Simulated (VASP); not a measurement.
Crystal: FeSb2S4 (Berthierite).

```
Fe Sb S
1.0
    11.40100    0.00000    0.00000
     0.00000    3.75800    0.00000
     0.00000    0.00000   14.14800
Fe Sb S
4 8 16
Cartesian
  3.6097 0.9395 9.4107
  7.7913 2.8185 4.7373
  9.3102 0.9395 11.8113
  2.0908 2.8185 2.3367
  1.6482 0.9395 13.2574
  9.7528 2.8185 0.8906
  7.3487 0.9395 7.9646
  4.0523 2.8185 6.1834
  0.4419 2.8185 8.6938
  10.9591 0.9395 5.4542
  6.1424 2.8185 12.5282
  5.2586 0.9395 1.6198
  2.2289 2.8185 10.3252
  9.1721 0.9395 3.8228
  7.9294 2.8185 10.8968
  3.4716 0.9395 3.2512
  4.8112 0.9395 11.5419
  6.5898 2.8185 2.6061
  10.5117 0.9395 9.6801
  0.8893 2.8185 4.4679
  2.5493 0.9395 7.1518
  8.8517 2.8185 6.9962
  8.2498 0.9395 14.0702
  3.1512 2.8185 0.0778
  5.1373 2.8185 8.4237
  6.2637 0.9395 5.7243
  10.8378 2.8185 12.7983
  0.5632 0.9395 1.3497
```

Base run:

- Program: VASP 6.6.1
- Functional: PBEsol
- Potentials or basis: VASP PAW PBE potentials, release 64 (Fe, Sb, S)
- Cutoff: 520 eV
- k mesh: 3 × 9 × 3
- Occupations: fermi-dirac, width 0.02 eV
- Spin: collinear spin, ferromagnetic start
- Starting moments: [4.0, 4.0, 4.0, 4.0, 0.0, 0.0, 0.0, 0.0, 0.0, 0.0, 0.0, 0.0, 0.0, 0.0, 0.0, 0.0, 0.0, 0.0, 0.0, 0.0, 0.0, 0.0, 0.0, 0.0, 0.0, 0.0, 0.0, 0.0] μB
- Hubbard terms: Fe d U = 4.0 eV

Its results: band gap on the k mesh 0.70 eV, indirect (least direct gap 0.88 eV); pressure -0.3 GPa; net moment 16.00 μB per cell; site moments Fe +3.60; Sb +0.02, +0.01; S +0.05, +0.02, +0.03, +0.04 μB; largest force 0.356 eV/Å.

Question: The run is repeated on the same cell with these changes: cutoff from 520 eV to 500 eV; k mesh from 3 × 9 × 3 to 2 × 6 × 2. What comes out?

Answer: Band gap on the k mesh 0.85 eV, indirect (least direct gap 0.99 eV); pressure -0.3 GPa; net moment 16.00 μB per cell; site moments Fe +3.60; Sb +0.02, +0.01; S +0.05, +0.02, +0.03, +0.04 μB; largest force 0.353 eV/Å.

Caveats: the PAW data sets were made with another functional, which shifts forces and pressure a little; spin-orbit coupling is left out, which moves the levels of the heavy elements; only a ferromagnetic start was run, and an antiferromagnetic order may lie lower in energy; an odd mesh through Γ misses points on the zone boundary, where band edges often lie (some runs).

Timing: of two timed runs behind this (inputs of 28 atoms), the shorter took 2 h of wall time and the longer 2.6 h, on one MPI rank of Intel Xeon Platinum 8259CL (Skylake/Cascade Lake). Launch command: `mpirun -np 1 vasp_std > vasp.out`. The hosts were shared with other jobs.
